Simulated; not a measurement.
The computed numbers are results of r²SCAN, scalar-relativistic (collinear spin) in a plane-wave PAW code at 500 eV, 8×8×4 k-mesh, Gaussian smearing of 0.05 eV. The datasets are the program's generated set soft_2.

The calculation on XCd2Sb2, where X is one element, gave:

| Item | Value |
| --- | --- |
| Space group | P-3m1 (No. 164) |
| Conventional cell | a = 4.743 Å, b = 4.743 Å, c = 7.683 Å, α = 90.00°, β = 90.00°, γ = 120.00° |
| Volume | 29.94 Å³/atom |
| Band gap | zero (metallic) |
| Density of states at the Fermi level | about 0.04 states/(eV·atom) (so small a value isn't resolved on this mesh) |
| Magnetic state | ferromagnetic (the only order tried) |
| Site spin moments | X 6.91 μB |
| Spin moment of the cell | 6.98 μB |
| Bader charges | Cd 0.35; X 1.35; Sb -1.03 e |
| f electrons (orthogonalised atomic orbitals) | X 6.96 |
| Formation energy from the elements (0 K, uncorrected) | -0.65 eV/atom |
| Bulk modulus (Birch–Murnaghan) | 43 GPa |
| Pressure derivative B0′ | 4.3 |

Sites: Cd on 2d, X on 1a, Sb on 2d.

Which element is X?
A. Sm
B. Tb
C. Eu
D. Pm

C. X is Eu, so the compound is EuCd2Sb2.

The chain of runs began from a structure of the Materials Project database, expanded in volume; all values here are this work's own. Such entries can be computed or ordered models and not known phases.

Semilocal functionals without a Hubbard U often give a metal, as here, for f-electron compounds that are insulators. No spin–orbit coupling, a notable omission for heavy elements. The run wasn't fully tested for a lower electronic state. Site moments are of spin, integrated over atomic spheres. No antiparallel order was tried.

Time and hardware: 6 of the runs behind this (inputs of 5 atoms) needed 89 s to 1.7 min of wall time each (median 95 s), on 4 threads of Arm Neoverse V2. Launch command: `dft run input.yaml --threads 4 --pin off --max-ram 7168MiB --backend cpu --events-out ev --progress --plain --runs-dir out`. The hosts were shared, so the times are rough. The program was a development build.
